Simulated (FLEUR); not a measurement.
Runs of FLEUR MaX-R8.1 (later development tree) on BiTeBr. It takes space group P3m1 (No. 156, trigonal). Conventional cell: a = 4.310 Å, b = 4.310 Å, c = 6.808 Å, α = 90.00°, β = 90.00°, γ = 120.00°. Bi (site symmetry 3m) is surrounded by 3 Te at 3.03 Å and 3 Br at 3.11 Å. Te (site symmetry 3m) has 3 Bi at 3.03 Å as nearest neighbours. Br (site symmetry 3m) has 3 Bi at 3.11 Å as nearest neighbours. The cell is a database's computed one.

```tsv
task	level	muffin-tin radii	max iterations	mixing factor	mixer	mixer history	gap on the mesh (eV)
band structure	LDA	Bi 2.66, Te 2.51, Br 2.66 bohr	60	0.05	Anderson	15	(a)
band structure	r2SCAN	Bi 2.66, Te 2.51, Br 2.66 bohr	80	0.05	Anderson	30	1.58
single point	PBEsol	Bi 2.66, Te 2.44, Br 2.61 bohr	60	0.05	Anderson	15	1.22
band structure	PBEsol	Bi 2.66, Te 2.51, Br 2.66 bohr	60	0.05	Anderson	15	1.22
```

Alike in all rows: potentials or basis all-electron, FLAPW; no spin polarisation; cell as given; k mesh 7 × 7 × 4; smearing fermi-dirac 0.05 eV; kmax 4.1 1/bohr.

Task: Estimate the missing entries.

Result: (a) 1.15.

Caveats: spin-orbit coupling is left out, which as a rule narrows the gap of such compounds by several tenths of an eV; the meta-GGA is that of a development version, with a GGA for the radial functions and cores and without core tails (some runs); an odd mesh through Γ misses points on the zone boundary, where band edges often lie (some runs).

A k mesh can miss the band edges, and the runs leave out spin-orbit coupling on Bi, Br, Te.

Not every run made on this cell is shown here.

Wall times with 3 atoms in the input: PBEsol single point, 92 s; LDA band structure, 2.3 min; PBEsol band structure, 2.4 min; r2SCAN band structure, 6.3 min. They ran on 4 MPI ranks of various AMD EPYC, Arm Neoverse and Intel Xeon processors. Launch command of the longest: `inpgen -f crystal.txt -profile fastHighL; mpirun -n 4 fleur_MPI -pe_per_kpt 1; mpirun -n 4 fleur_MPI -pe_per_kpt 1 (bands)`. This isn't a like-for-like benchmark. The hosts were shared, so the times are rough.
